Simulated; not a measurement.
## CdTe: energy above lowest point against volume scale

Free energy against uniform scaling of the volume at fixed shape and fractions; periodic cell, basis, potentials, k mesh and filling as listed. The results are calculated, by an electronic-structure code.

The cell before it is scaled or strained (space group Cmcm, No. 63):
```
cell vectors (Å)
   3.0653    -3.0946     0.0000
   3.0653     3.0946     0.0000
   0.0000     0.0000     6.0906
atoms (fractions of the cell vectors)
Cd  0.27703  0.72297  0.75000
Cd  0.72297  0.27703  0.25000
Te  0.76614  0.23386  0.75000
Te  0.23386  0.76614  0.25000
```

Settings of every row: functional r2SCAN; dispersion none; potentials PAW; wave cutoff 630 eV; density cutoff 2520 eV; k mesh 5x5x3; k shift 0x0x0; occupations fermi dirac; smearing width 0.05 eV; spin none.

Limits: coarse k mesh, up to 40 meV an atom off; no spin-orbit coupling, which can matter with elements this heavy; the cell comes from a prototype or a list of computed structures and needn't be the stable phase.

```csv
row,volume scale,V (Å³/atom),energy above lowest point (meV/atom)
1,0.9,25.999,?
2,0.925,26.721,12.7
3,0.95,27.443,2.8
4,0.975,28.165,0
5,1,28.887,3.3
6,1.025,29.61,11.9
7,1.05,30.332,25
8,1.075,31.054,42.1
9,1.1,31.776,62.5
```

Question: what energy above lowest point should row 1 give?

Worked fit of energy above lowest point. Take u = (V_r/V)^(2/3) − 1 with V_r = 29.248 Å³ an atom, which is twice the finite (Eulerian) strain; such expansions in the strain, on which the Birch-Murnaghan equation of state is built, carry the rest volume and the bulk modulus. The shown rows have u = 0.06209, 0.04338, 0.02547, 0.00831, -0.00817, -0.02397, -0.03916, -0.05377. Least squares give energy above lowest point = 6.98 − 523 × u + 9679 × u² + 3692 × u³ meV/atom; a parabola predicts inner rows, each left out in turn, worse (root mean square 0.18 against 0.022 meV/atom). All shown rows lie on it to the printed digit. Its lowest point lies at u = 0.0266, or V = 28.12 Å³ an atom, and the curvature there gives the bulk modulus at fixed shape and fractions, B = (4/9)(1 + u)² E″(u)/V = 53.2 GPa. Letting shape and atoms relax would as a rule lower it, by much in layered, chain or molecular crystals. The withheld row has u = 0.08167, so the fit gives 6.98 − 523 × (0.08167) + 9679 × (0.08167)² + 3692 × (0.08167)³ = 30.8 meV/atom.

The calculation gave 30.9 meV/atom. The fit lies 0.1 meV/atom (0.16 % of the column's range) below it, one unit of the last digit. This row lies beyond the range of the fit.

Time and hardware: 9 timed runs behind this (inputs of 4 atoms) needed 14 to 17 s of wall time each (median 16 s), on one thread of Intel Xeon Platinum 8259CL (Skylake/Cascade Lake). The hosts were shared, and the program was a development build.
